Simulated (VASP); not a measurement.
# HfS2 (P-3m1) in VASP: settings compared, part 3 of 4

VASP 6.6.1. Earlier steps stand in the parts before.

### 4 Phonons, PBE

The input, POSCAR:

```
HfS2
1.0
    3.6396641800      0.0000000000      0.0000000000
   -1.8198320900      3.1520416411      0.0000000000
    0.0000000000      0.0000000000      6.0555624700
Hf S
1 2
Direct
    0.0000000000      0.0000000000      0.0000000000
    0.3333333333      0.6666666667      0.2360479500
    0.6666666667      0.3333333333      0.7639520500
```

The input, INCAR.step1:

```
PREC     = Accurate       # precision mode
ENCUT    = 600            # plane-wave cutoff, eV
EDIFF    = 1E-8           # SCF threshold, eV
ISMEAR   = -1             # smearing method
SIGMA    = 0.05           # smearing width, eV
LREAL    = False          # projectors in reciprocal space
LASPH    = True           # aspherical terms in the spheres
NELM     = 60             # most SCF steps
ALGO     = Normal         # electronic algorithm
ISIF     = 3              # what is computed and relaxed
LWAVE    = False          # write WAVECAR
LCHARG   = False          # write CHGCAR
GGA      = PE             # functional
IBRION   = 2              # ionic algorithm
NSW      = 40             # ionic steps
EDIFFG   = -0.002         # ionic threshold
```

The input, INCAR.step2:

```
PREC     = Accurate       # precision mode
ENCUT    = 600            # plane-wave cutoff, eV
EDIFF    = 1E-8           # SCF threshold, eV
ISMEAR   = -1             # smearing method
SIGMA    = 0.05           # smearing width, eV
LREAL    = False          # projectors in reciprocal space
LASPH    = True           # aspherical terms in the spheres
NELM     = 60             # most SCF steps
ALGO     = Normal         # electronic algorithm
ISIF     = 2              # what is computed and relaxed
LWAVE    = False          # write WAVECAR
LCHARG   = False          # write CHGCAR
GGA      = PE             # functional
IBRION   = 8              # ionic algorithm
NSW      = 1              # ionic steps
```

The input, KPOINTS:

```
Automatic mesh
0
Gamma
  6 6 4
```

Potentials or basis: VASP PAW PBE potentials, release 64 (Hf_pv, S).

Command:

```sh
cat potpaw_PBE.64/Hf_pv/POTCAR potpaw_PBE.64/S/POTCAR > POTCAR
cp INCAR.step1 INCAR
mpirun -np 1 vasp_std > vasp.out
cp CONTCAR POSCAR
cp INCAR.step2 INCAR
mpirun -np 1 vasp_std > vasp.out
```

OUTCAR:

```text
PREC = Accurate
   ENCUT = 600
   EDIFF = 1E-8
   ISMEAR = -1
   LREAL = False
   LASPH = True
   NELM = 60
   ISIF = 2
   GGA = PE
   IBRION = 8
   NSW = 1

 ion  position               nearest neighbor table
   1  0.000  0.000  0.000-   2 2.55   3 2.55   2 2.55   3 2.55   3 2.55   2 2.55
   2  0.333  0.667  0.214-   1 2.55   1 2.55   1 2.55
   3  0.667  0.333  0.786-   1 2.55   1 2.55   1 2.55

  LATTYP: Found a hexagonal cell.
 ALAT       =     3.6476624702
 C/A-ratio  =     1.8483366202

  Lattice vectors:

 A1 = (   3.6476624702,  -0.0000000000,   0.0000000000)
 A2 = (  -1.8238312351,   3.1589683636,  -0.0000000000)
 A3 = (  -0.0000000000,   0.0000000000,   6.7421081221)

Analysis of symmetry for initial positions (statically):
=====================================================================
 Subroutine PRICEL returns:
 Original cell was already a primitive cell.

 Routine SETGRP: Setting up the symmetry group for a
 hexagonal supercell.

 Subroutine GETGRP returns: Found 12 space group operations
 (whereof 12 operations were pure point group operations)
 out of a pool of 24 trial point group operations.

The static configuration has the point symmetry D_3d.

Analysis of symmetry for dynamics (positions and initial velocities):
=====================================================================
 Subroutine PRICEL returns:
 Original cell was already a primitive cell.

 Routine SETGRP: Setting up the symmetry group for a
 hexagonal supercell.

 Subroutine GETGRP returns: Found 12 space group operations
 (whereof 12 operations were pure point group operations)
 out of a pool of 24 trial point group operations.

The dynamic configuration has the point symmetry D_3d.

 Subroutine INISYM returns: Found 12 space group operations
 (whereof 12 operations are pure point group operations),
 and found     1 'primitive' translations

----------------------------------------------------------------------------------------

                                     Primitive cell

  volume of cell :      77.6883

  direct lattice vectors                    reciprocal lattice vectors
     3.647662470 -0.000000000  0.000000000     0.274148172  0.158279521  0.000000000
    -1.823831235  3.158968364 -0.000000000     0.000000000  0.316559042 -0.000000000
    -0.000000000  0.000000000  6.742108122     0.000000000  0.000000000  0.148321561

  length of vectors
     3.647662470  3.647662470  6.742108122     0.316559042  0.316559042  0.148321561

[... 570 lines left out ...]

------------------------ aborting loop because EDIFF is reached ----------------------------------------

  FORCE on cell =-STRESS in cart. coord.  units (eV):
  Direction    XX          YY          ZZ          XY          YZ          ZX
  --------------------------------------------------------------------------------------
  -------------------------------------------------------------------------------------
  Total        0.0025553      0.0025553      0.0079640     -0.0000000     -0.0000000     -0.0000000
  in kB        0.0526976      0.0526976      0.1642434     -0.0000000     -0.0000000     -0.0000000
  external PRESSURE =       0.0898795 kB  Pullay stress =       0.0000000 kB

 VOLUME and BASIS-vectors are now :
 -----------------------------------------------------------------------------
  energy-cutoff  :      600.00
  volume of cell :       77.69
      direct lattice vectors                 reciprocal lattice vectors
     3.647662470 -0.000000000  0.000000000     0.274148172  0.158279521  0.000000000
    -1.823831235  3.158968364 -0.000000000     0.000000000  0.316559042 -0.000000000
    -0.000000000  0.000000000  6.742108122     0.000000000  0.000000000  0.148321561

 POSITION                                       TOTAL-FORCE (eV/Angst)
 -----------------------------------------------------------------------------------
      0.00000      0.00000      0.00000        -0.000000      0.000000      0.000000
     -0.00000      2.10598      1.44199         0.000000     -0.000000     -0.002031
      1.82383      1.05299      5.30011        -0.000000      0.000000      0.002031
 -----------------------------------------------------------------------------------
    total drift:                               -0.000000      0.000000     -0.000000

  FREE ENERGIE OF THE ION-ELECTRON SYSTEM (eV)
  ---------------------------------------------------
  free  energy   TOTEN  =       -22.9226911481 eV

  energy  without entropy=      -22.9226907306  energy(sigma->0) =      -22.92269094

[... ionic steps 2 to 3 ...]

--------------------------------------- Ionic step        4  -------------------------------------------

------------------------ aborting loop because EDIFF is reached ----------------------------------------
[... 11 lines left out ...]
[... ionic steps 8 to 8 ...]

--------------------------------------- Ionic step        9  -------------------------------------------

 Free energy of the ion-electron system (eV)
  ---------------------------------------------------
  ---------------------------------------------------
  free energy    TOTEN  =        -0.12796654 eV

  energy without entropy =       -0.12796654

------------------------ aborting loop because EDIFF is reached ----------------------------------------

 INTERNAL STRAIN TENSOR  FOR ION    2  DIRECTION 3   (eV/Angst):
 -----------------------------------------------------------------------------
    -9.76476  0.00000  0.00000
     0.00000 -9.76476 -0.00000
    -0.00000 -0.00000-16.82804

 INTERNAL STRAIN TENSOR FOR ION    3 for displacements in x,y,z  (eV/Angst):
          X           Y           Z          XY          YZ          ZX
  --------------------------------------------------------------------------------
  x    -0.00000     0.00000    -0.00000    -3.35883    -0.00000    10.12878
  y    -3.35883     3.35883    -0.00000     0.00000    11.05431    -0.00000
  z     9.76476     9.76476    16.82804    -0.00000    -0.00000    -0.00000

 SECOND DERIVATIVES (NOT SYMMETRIZED)
 ------------------------------------
               1X          1Y          1Z          2X          2Y          2Z          3X          3Y          3Z
  1X    -3.198663    0.000000    0.000000    1.599332   -0.000000   -0.000000    1.599332   -0.000000   -0.000000
  1Y     0.000000   -3.198663   -0.000000   -0.000000    1.599332    0.000000   -0.000000    1.599332    0.000000
  1Z     0.000000   -0.000000  -15.968619   -0.000000    0.000000    7.984309   -0.000000    0.000000    7.984309
  2X     1.590431   -0.000000   -0.000000   -4.519953    0.000000    0.000000    2.929523   -0.000000   -0.000000
  2Y    -0.000000    1.590431    0.000000    0.000000   -4.519953   -0.000000   -0.000000    2.929523   -0.000000
  2Z    -0.000000    0.000000    7.988339    0.000000   -0.000000   -9.877641   -0.000000   -0.000000    1.889302
  3X     1.590431   -0.000000   -0.000000    2.929523   -0.000000   -0.000000   -4.519953    0.000000    0.000000
  3Y    -0.000000    1.590431    0.000000   -0.000000    2.929523   -0.000000    0.000000   -4.519953   -0.000000
  3Z    -0.000000    0.000000    7.988339   -0.000000   -0.000000    1.889302    0.000000   -0.000000   -9.877641

 Eigenvectors and eigenvalues of the dynamical matrix
 ----------------------------------------------------

   1 f  =    9.470222 THz    59.503158 2PiTHz  315.892593 cm-1    39.165672 meV
             X         Y         Z           dx          dy          dz
      0.000000  0.000000  0.000000     0.000000   -0.000000   -0.000000
     -0.000000  2.105979  1.441994     0.000000   -0.000000   -0.707107
      1.823831  1.052989  5.300114     0.000000    0.000000    0.707107
[... 43 lines left out ...]
   9 f/i=    0.005005 THz     0.031450 2PiTHz    0.166963 cm-1     0.020701 meV
             X         Y         Z           dx          dy          dz
      0.000000  0.000000  0.000000    -0.017507   -0.856900   -0.000000
     -0.000000  2.105979  1.441994    -0.007441   -0.364215   -0.000000
      1.823831  1.052989  5.300114    -0.007441   -0.364215   -0.000000

--------------------------------------------------------------------------------------------------------

 ELASTIC MODULI CONTR FROM IONIC RELAXATION (kBar)
 Direction    XX          YY          ZZ          XY          YZ          ZX
 --------------------------------------------------------------------------------
 XX        -396.6942   -271.7649   -575.9921      0.0000    205.5788      0.0000
 YY        -271.7649   -396.6942   -575.9921      0.0000   -205.5788     -0.0000
 ZZ        -575.9921   -575.9921   -992.6320      0.0000      0.0000      0.0000
 XY           0.0000      0.0000      0.0000    -62.4646     -0.0000    188.3666
 YZ         205.5788   -205.5788      0.0000     -0.0000   -676.5853      0.0000
 ZX           0.0000     -0.0000      0.0000    188.3666      0.0000   -568.0331
 --------------------------------------------------------------------------------
```

Wall time 21 min (1 thread of Intel Xeon Platinum 8559C (Emerald Rapids), shared host); peak memory 0.46 GiB.

Results:

```
Relaxed volume                                          : 25.90 Å³/atom
Relaxed cell                                            : a = 3.648 Å, b = 3.648 Å, c = 6.742 Å, α = 90.00°, β = 90.00°, γ = 120.00°
Space group after relaxing (to 0.05 Å)                  : P-3m1 (No. 164)
Highest phonon frequency at Γ, LO-TO splitting left out : 316 cm⁻¹
```

The path:
```
step  energy change (eV)  largest force (eV/Å)  pressure (GPa)  volume (Å³)
   1              0.0000                0.1419            1.38        69.47
   2              0.0017                0.3030           -1.58        71.50
   3             -0.0047                0.0671           -0.03        70.40
   4             -0.0059                0.0784            0.02        70.50
   5             -0.0079                0.1136            0.16        70.82
   6             -0.0092                0.0991            0.16        71.07
   7             -0.0123                0.0552            0.17        71.81
   8             -0.0157                0.0355            0.21        73.32
   9             -0.0161                0.0789            0.25        74.05
  10             -0.0170                0.0345           -0.03        74.60
  11             -0.0172                0.0708           -0.68        75.95
  12             -0.0175                0.0237           -0.39        75.35
  13             -0.0185                0.0260           -0.28        75.63
  14             -0.0194                0.0296           -0.06        76.17
  15             -0.0194                0.0302           -0.02        76.26
  16             -0.0195                0.0129            0.06        76.28
  17             -0.0195                0.0018            0.11        76.29
  18             -0.0196                0.0034            0.04        76.41
  19             -0.0196                0.0053           -0.04        76.56
  20             -0.0196                0.0047           -0.01        76.52
  21             -0.0196                0.0025           -0.01        76.54
  22             -0.0196                0.0043            0.01        76.63
  23             -0.0196                0.0179            0.05        76.79
  24             -0.0196                0.0176            0.05        76.81
  25             -0.0197                0.0169            0.04        76.85
  26             -0.0197                0.0154            0.03        76.93
  27             -0.0197                0.0126            0.00        77.10
  28             -0.0197                0.0070           -0.05        77.44
  29             -0.0198                0.0073           -0.03        77.48
  30             -0.0198                0.0078            0.00        77.54
  31             -0.0198                0.0089            0.07        77.66
  32             -0.0198                0.0085            0.04        77.61
  33             -0.0198                0.0018            0.00        77.69
```

Final structure:
```cif
data_structure
_symmetry_space_group_name_H-M 'P 1'
_symmetry_Int_Tables_number 1
_cell_length_a 3.6477
_cell_length_b 3.6477
_cell_length_c 6.7421
_cell_angle_alpha 90.000
_cell_angle_beta 90.000
_cell_angle_gamma 120.000
_cell_volume 77.69
loop_
_atom_site_label
_atom_site_type_symbol
_atom_site_fract_x
_atom_site_fract_y
_atom_site_fract_z
_atom_site_occupancy
Hf1 Hf 0.00000 0.00000 0.00000 1
S1 S 0.33333 0.66667 0.21388 1
S2 S 0.66667 0.33333 0.78612 1
```

Phonon frequencies in cm⁻¹ (negative: imaginary):
```csv
q point,frequencies
"(0.000, 0.000, 0.000)",0 0 0 136 136 251 251 303 316
```

Caveat: this functional lacks dispersion, which binds the layers, so the pressure and a relaxed spacing across them are unreliable.

[end of part 3 of 4]
